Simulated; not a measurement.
**K2Au3: trial inputs**

The task: vary one input for K2Au3 at random, run each variation, and where one fails, undo its changes one group at a time.

Computed with an electronic-structure code (DFT PBE, scalar-relativistic, plane waves, PAW for the reference; the trials change it, as their inputs show, unless a step's input says otherwise).

### Step 1. The structure to begin with

It takes space group Immm (No. 71, orthorhombic). The conventional cell has a = 4.930 Å, b = 5.513 Å, c = 9.945 Å, α = 90.00°, β = 90.00°, γ = 90.00°. Around K (site symmetry mm2) lie 8 Au at 3.34 to 3.42 Å. Au (site symmetry mmm) is surrounded by 4 Au at 2.83 Å. Au (site symmetry m2m) is surrounded by 4 Au at 2.72 to 2.83 Å.

As a file:

```cif
data_structure
_symmetry_space_group_name_H-M 'Immm'
_symmetry_Int_Tables_number 71
_cell_length_a 4.9296
_cell_length_b 5.5127
_cell_length_c 9.9448
_cell_angle_alpha 90.000
_cell_angle_beta 90.000
_cell_angle_gamma 90.000
_cell_volume 270.26
loop_
_atom_site_label
_atom_site_type_symbol
_atom_site_symmetry_multiplicity
_atom_site_Wyckoff_symbol
_atom_site_fract_x
_atom_site_fract_y
_atom_site_fract_z
_atom_site_occupancy
K1 K 4 j 0.50000 0.00000 0.69468 1
Au1 Au 2 a 0.00000 0.00000 0.00000 1
Au2 Au 4 h 0.50000 0.25300 0.00000 1
```

The structure comes from the Materials Project (structure only); it is used as listed.

### Step 2. The reference input

Input file input.yaml:

```yaml
crystal:
  lattice:
    - [-2.4648110807, 2.7563605173, 4.9723967409]
    - [2.4648110807, -2.7563605173, 4.9723967409]
    - [2.4648110807, 2.7563605173, -4.9723967409]
  atoms:
    - { symbol: K, position: [0.69467842, 0.19467842, 0.5] }
    - { symbol: K, position: [0.30532158, 0.80532158, 0.5] }
    - { symbol: Au, position: [0.0, 0.0, 0.0] }
    - { symbol: Au, position: [0.252999, 0.5, 0.752999] }
    - { symbol: Au, position: [0.747001, 0.5, 0.247001] }
basis:
  ecutwfc: 420
kpoints:
  mp_grid: { grid: [4, 4, 4] }
hamiltonian:
  xc: pbe
scf:
  occupations: { method: gaussian, width: 0.1 }
output:
  forces: true
  stress: true
  eigenvalues: true
```

It was run beforehand and gave: -8505.0426 eV/atom at zero smearing, pressure 1.56 GPa, largest force 0.074 eV/Å, no gap on the mesh, in 6 SCF cycles and 15 s.

Settings here are deliberately varied, not converged. Energies are extrapolated to zero smearing. Many trials also carry a cap on SCF cycles, which stays when other changes are undone.

### Step 3. Trial 1

Edit input.yaml of step 2 so:

```diff
@@ -14,7 +14,8 @@
 kpoints:
-  mp_grid: { grid: [4, 4, 4] }
+  mp_grid: { kspacing: 0.78 }
 hamiltonian:
   xc: pbe
+  dispersion: d3bjatm
 scf:
-  occupations: { method: gaussian, width: 0.1 }
+  occupations: { method: tetrahedron }
 output:
@@ -23 +24,6 @@
   eigenvalues: true
+relax:
+  adjacent_minimum: "off"
+  f_tol: 0.04
+  max_steps: 5
+  cell: { fix: [shape] }
```

Command:

```bash
dft run input.yaml --threads 1 --pin off --max-ram 1331MiB --backend cpu --events-out ev --progress --plain --runs-dir out
```

The log of the run, cut to the lines that bear on the results:

```text
Warning: relax: with tetrahedron occupations the Hellmann–Feynman forces and the energy need not agree along the walk (scf.occupations.method in the input reference, under Limitations); prefer a smearing scheme for the relaxation and re-run the relaxed geometry with tetrahedron [...]
Warning: output.forces, output.stress, relax.cell or npt_langevin: where a Kohn–Sham band that disperses or a degenerate level is filled in part under the method tetrahedron, the forces or the stress that this run publishes need not agree with its energy (scf.occupations.method in the [...]
Warning: RAYON_NUM_THREADS=1 ignored (pool sized by the plan → 1); use --threads N
[...]
band count auto-derived: 47 (N_el = 75.0; filled up to band 38; 45 by the electrons, moments and atoms)
[...]
Pseudopotentials: kind: paw
Pseudopotential: K, paw, valence charge 9, recommended cutoff 420 eV (normal), K.paw
Pseudopotential: Au, paw, valence charge 19, recommended cutoff 420 eV (normal), Au.paw
Functional definition: PBE
[...]
Crystal: 5 atoms, lattice volume = 135.128 Å³
Basis set: ecut = 420 eV, 2657 PW (Γ), exchange–correlation on 90×90×90 points (8 copies of the dense FFT grid, shifted against one another)
Bands: 47, of which v1, the nominal top of the filled ones, is band 38 counted from 1 (37 counted from 0)
Symmetry: 8 space group operations
Space group: Immm (ITA 71), of the structure as read, at distance tolerance 5.1e-5 Å
k-points: 8 of 27
[...]
SCF iter   1: F=—  HF=-42527.136555 eV  |F-HF|=—  |Δ(HF+E_count)|=         —  Δρ=2.32e-3  dr2=1.11e-2  ethr=1.77e-3  ⟨swp⟩=7.8  Hψ=1584  notcnv=0  defer=1
[...]
SCF converged after 4 iterations
Stability not checked: this state was not tested for a lower state beside it, because cold or Methfessel-Paxton smearing, or corrected tetrahedra, fill the levels in a way that the test cannot read (fill_not_monotonic; see scf.lower_state_search)
Free energy (F): -42527.138293 eV
[...]
E sigma→0 (E₀):  -42527.138293 eV
Entropy (-TS):   0.000113 eV (0.023 meV/atom)
Fermi energy:    10.073626 eV
[...]
--- Forces (eV/Å), atoms counted from 1 ---
  atom   1  K      0.00000000     0.00000000     0.01093883
  atom   2  K      0.00000000     0.00000000    -0.01093883
  atom   3  Au     0.00000000     0.00000000     0.00000000
  atom   4  Au     0.00000000     0.01996013     0.00000000
  atom   5  Au     0.00000000    -0.01996013     0.00000000
[...]
--- Stress (GPa, compression-positive) ---
        0.563286       0.000000       0.000000
        0.000000      -0.669510       0.000000
        0.000000       0.000000       0.142771
  P = ⅓ Tr σ = 0.0122 GPa (0.122 kbar)
--- Band table (eV; the first three rows and the last of 8) ---
[...]
--- Relaxed structure (2 steps of the walk, 2 accepted, 1 SCFs on fresh bases) ---
  F+E_penalty+E_count = -42527.13829257 eV   max|allowed force component| = 1.996e-2 eV/Å   (the final SCF, on the basis selected at the relaxed cell)
  cell:  # Å, volume = 133.4985 Å³
    - [-2.454863204687158, 2.7452359597679856, 4.952328352433049]
    - [2.454863204687158, -2.7452359597679856, 4.952328352433049]
    - [2.454863204687158, 2.7452359597679856, -4.952328352433049]
  atoms:
    - { symbol: K, position: [0.6951194982483812, 0.19511949824838112, 0.49999999999999994] }
    - { symbol: K, position: [0.30488050175161885, 0.8048805017516188, 0.5] }
    - { symbol: Au, position: [-1.7443534439921047e-20, -1.7443534439921047e-20, 2.2878008783238612e-38] }
    - { symbol: Au, position: [0.252648932331334, 0.5, 0.752648932331334] }
    - { symbol: Au, position: [0.747351067668666, 0.5, 0.247351067668666] }
```

Wall time 26 s (1 thread of an x86-64 CPU, shared host); peak memory 0.43 GiB.

Relaxation path:

| step | E - E(step 1) (eV/cell) | largest force component (eV/Å) | pressure (GPa) | volume (Å³) |
| --- | --- | --- | --- | --- |
| 1 | 0.0000 | 0.0299 | -0.51 | 135.13 |
| 2 | -0.0035 | 0.0200 | 0.01 | 133.50 |
| 3 | -0.0033 | 0.0200 | 0.01 | 133.50 |

Step 1 is the start. Step 3 repeats the geometry before it on a plane-wave basis chosen anew for that cell, so its energy is not comparable with the rows above.

Lengths and angles in the start's conventional setting:

|  | before | after | change |
| --- | --- | --- | --- |
| a (Å) | 4.930 | 4.910 | -0.4 % |
| b (Å) | 5.513 | 5.490 | -0.4 % |
| c (Å) | 9.945 | 9.905 | -0.4 % |
| volume (Å³/atom) | 27.03 | 26.70 | -1.2 % |
| shortest distance (Å) | 2.723 | 2.716 | -0.3 % |
| space group (0.01 Å) | Immm | Immm | same |

The run keeps the 8 symmetry operations of the start, so it could not have lowered the symmetry.

The relaxation ends after 3 steps and 26 SCF iterations, 0.70 meV per atom under its start, at 26.70 Å³/atom: pressure 0.01 GPa, largest force 0.020 eV/Å, no gap on the mesh. It warns that forces under tetrahedra are unreliable; that forces and stress under tetrahedra may miss the energy's slope.

### Step 4. Trial 2

Edit input.yaml of step 2 so:

```diff
@@ -14,3 +14,3 @@
 kpoints:
-  mp_grid: { grid: [4, 4, 4] }
+  mp_grid: { grid: [2, 2, 2], shift: [0, 0, 0.5] }
 hamiltonian:
```

Command:

```bash
dft run input.yaml --threads 1 --pin off --max-ram 1331MiB --backend cpu --events-out ev --progress --plain --runs-dir out
```

The log of the run, cut to the lines that bear on the results:

```text
Warning: crystal.symmetry: narrowed to the stabiliser of the k-point mesh — unitary ops 8 → 4; excluded 4 operations that carry a point of the 2×2×2 mesh (shift [0, 0, 0.5]) off the mesh (the run samples exactly the mesh kpoints.mp_grid names, as under crystal.symmetry.detect: false, and [...]
Warning: RAYON_NUM_THREADS=1 ignored (pool sized by the plan → 1); use --threads N
[...]
Pseudopotentials: kind: paw
Pseudopotential: K, paw, valence charge 9, recommended cutoff 420 eV (normal), K.paw
Pseudopotential: Au, paw, valence charge 19, recommended cutoff 420 eV (normal), Au.paw
Functional definition: PBE
[...]
Crystal: 5 atoms, lattice volume = 135.128 Å³
Basis set: ecut = 420 eV, 2657 PW (Γ), exchange–correlation on 90×90×90 points (8 copies of the dense FFT grid, shifted against one another)
Bands: 45, of which v1, the nominal top of the filled ones, is band 38 counted from 1 (37 counted from 0)
Symmetry: 4 space group operations
k-points: 3 of 8
[...]
SCF iter   1: F=—  HF=-42524.739373 eV  |F-HF|=—  |Δ(HF+E_count)|=         —  Δρ=5.23e-3  dr2=4.55e-2  ethr=1.77e-3  ⟨swp⟩=7.7  Hψ=531  notcnv=0  defer=1
[...]
SCF iter  11: F=-42524.730745 eV  HF=-42524.730745 eV  |F-HF|=4.24e-8  |Δ(HF+E_count)|=   7.17e-8  Δρ=6.95e-6  dr2=9.43e-8  ethr=1.33e-10  ⟨swp⟩=4.7  Hψ=580  notcnv=0
[...]
SCF converged after 11 iterations
Free energy (F): -42524.730745 eV
[...]
E sigma→0 (E₀):  -42524.710393 eV
Entropy (-TS):   -0.040704 eV (-8.141 meV/atom)
Fermi energy:    9.684138 eV
[...]
--- Forces (eV/Å), atoms counted from 1 ---
  atom   1  K      0.00000000     0.00000000     0.01158115
  atom   2  K      0.00000000     0.00000000    -0.01158115
  atom   3  Au     0.00000000     0.00000000     0.00000000
  atom   4  Au    -0.03208572     0.14681248     0.00000000
  atom   5  Au     0.03208572    -0.14681248     0.00000000
[...]
--- Stress (GPa, compression-positive) ---
        1.124489      -0.006052       0.000000
       -0.006053       3.907465       0.000000
        0.000000       0.000000       0.438590
  P = ⅓ Tr σ = 1.8235 GPa (18.235 kbar)
--- Band table (eV) ---
[...]
```

Wall time 7 s (1 thread of an x86-64 CPU, shared host); peak memory 0.39 GiB.

The run converges in 11 SCF iterations on 3 irreducible k-points: energy 100 meV per atom above the reference, pressure 1.82 GPa, largest force 0.150 eV/Å, no gap on the mesh. It warns that the mesh lowers the symmetry.

### Step 5. Trial 3

Edit input.yaml of step 2 so:

```diff
@@ -14,3 +14,3 @@
 kpoints:
-  mp_grid: { grid: [4, 4, 4] }
+  mp_grid: { kspacing: 0.61 }
 hamiltonian:
@@ -18,3 +18,3 @@
 scf:
-  occupations: { method: gaussian, width: 0.1 }
+  occupations: { method: cold, width: 0.4 }
 output:
```

Command:

```bash
dft run input.yaml --threads 1 --pin off --max-ram 1331MiB --backend cpu --events-out ev --progress --plain --runs-dir out
```

The log of the run, cut to the lines that bear on the results:

```text
Warning: RAYON_NUM_THREADS=1 ignored (pool sized by the plan → 1); use --threads N
[...]
Pseudopotentials: kind: paw
Pseudopotential: K, paw, valence charge 9, recommended cutoff 420 eV (normal), K.paw
Pseudopotential: Au, paw, valence charge 19, recommended cutoff 420 eV (normal), Au.paw
Functional definition: PBE
[...]
Crystal: 5 atoms, lattice volume = 135.128 Å³
Basis set: ecut = 420 eV, 2657 PW (Γ), exchange–correlation on 90×90×90 points (8 copies of the dense FFT grid, shifted against one another)
Bands: 45, of which v1, the nominal top of the filled ones, is band 38 counted from 1 (37 counted from 0)
Symmetry: 8 space group operations
Space group: Immm (ITA 71), of the structure as read, at distance tolerance 5.1e-5 Å
k-points: 8 of 27
[...]
SCF iter   1: F=—  HF=-42525.487339 eV  |F-HF|=—  |Δ(HF+E_count)|=         —  Δρ=3.38e-3  dr2=1.69e-2  ethr=1.77e-3  ⟨swp⟩=7.2  Hψ=1373  notcnv=0
[...]
SCF converged after 9 iterations
Stability not checked: this state was not tested for a lower state beside it, because cold or Methfessel-Paxton smearing, or corrected tetrahedra, fill the levels in a way that the test cannot read (fill_not_monotonic; see scf.lower_state_search)
Free energy (F): -42525.484979 eV
[...]
E sigma→0 (E₀):  -42525.499643 eV
Entropy (-TS):   0.043990 eV (8.798 meV/atom)
Fermi energy:    9.752953 eV
[...]
--- Forces (eV/Å), atoms counted from 1 ---
  atom   1  K      0.00000000     0.00000000     0.02092319
  atom   2  K      0.00000000     0.00000000    -0.02092319
  atom   3  Au     0.00000000     0.00000000     0.00000000
  atom   4  Au     0.00000000    -0.30076980     0.00000000
  atom   5  Au     0.00000000     0.30076980     0.00000000
[...]
--- Stress (GPa, compression-positive) ---
        2.349836       0.000000       0.000000
        0.000000       0.424898       0.000000
        0.000000       0.000000       1.611952
  P = ⅓ Tr σ = 1.4622 GPa (14.622 kbar)
--- Band table (eV; the first three rows and the last of 8) ---
[...]
```

It took 8 s on 1 thread of an x86-64 CPU, shared host; peak memory 0.41 GiB.

The run converges in 9 SCF iterations on 8 irreducible k-points: energy 57.4 meV per atom below the reference, pressure 1.46 GPa, largest force 0.301 eV/Å, no gap on the mesh.

### Step 6. The trials side by side

| trial | keys drawn | first outcome | set back | last run, energy against the reference (per atom) | its CPU time |
| --- | --- | --- | --- | --- | --- |
| 1 | the dispersion correction, the k-points, the occupations, the task | converged | none | n/a | 19 s |
| 2 | the k-points | converged | none | 100 meV | 4.8 s |
| 3 | the k-points, the occupations | converged | none | -57.4 meV | 6.1 s |

Of the 3 drawn inputs in this table 3 converged at once. Energies (at zero smearing) are compared only where functional, U, dispersion, potentials, charge, fields and number of atoms are the reference's. These settings were drawn at random to show what each does; none of the numbers is a converged property of the crystal.
